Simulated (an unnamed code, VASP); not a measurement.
## Two plane-wave programs on ZrS

```
Zr S
1.0
     0.00000    2.55698    2.55698
     2.55698    0.00000    2.55698
     2.55698    2.55698    0.00000
Zr S
1 1
Cartesian
  0.0000 0.0000 0.0000
  2.5570 2.5570 2.5570
```

Alike in both runs: task single point; functional PBEsol; k mesh 14 × 14 × 14; occupations gaussian, width 0.1 eV; no spin polarisation.

```csv
,VASP,unnamed code
version,VASP 6.6.1,unnamed code
potentials or method,"VASP PAW PBE potentials, release 64 (Zr_sv, S)","scalar-relativistic, plane waves, PAW"
plane-wave cutoff (eV),520,420
valence electrons in the cell,18,18
```

|  | VASP | unnamed code | unnamed code less VASP |
| --- | --- | --- | --- |
| gap on the k mesh at the Fermi level (eV) | none | none | - |
| pressure (GPa) | 5.1 | 4.8 | -0.25 |

A gap of «none» marks a metal or a gap that the smearing closes. The functional is the same, so the differences come from potentials, cutoffs and numerics.

Caveats: the PAW data sets were made with another functional, which shifts forces and pressure a little (VASP).

Cost of the runs:

- unnamed code: 5.8 s of wall time on 1 thread of an Intel Xeon Platinum 8375C (Ice Lake), started by `dft run input.yaml --threads 1 --pin off --max-ram 2560MiB --backend cpu --events-out ev --progress --plain --runs-dir out`.

Each time is that of a single run on a shared host, so it is rough. A time includes anything else that the run computed. The unnamed code was a development build. These times show the scale of the cost.
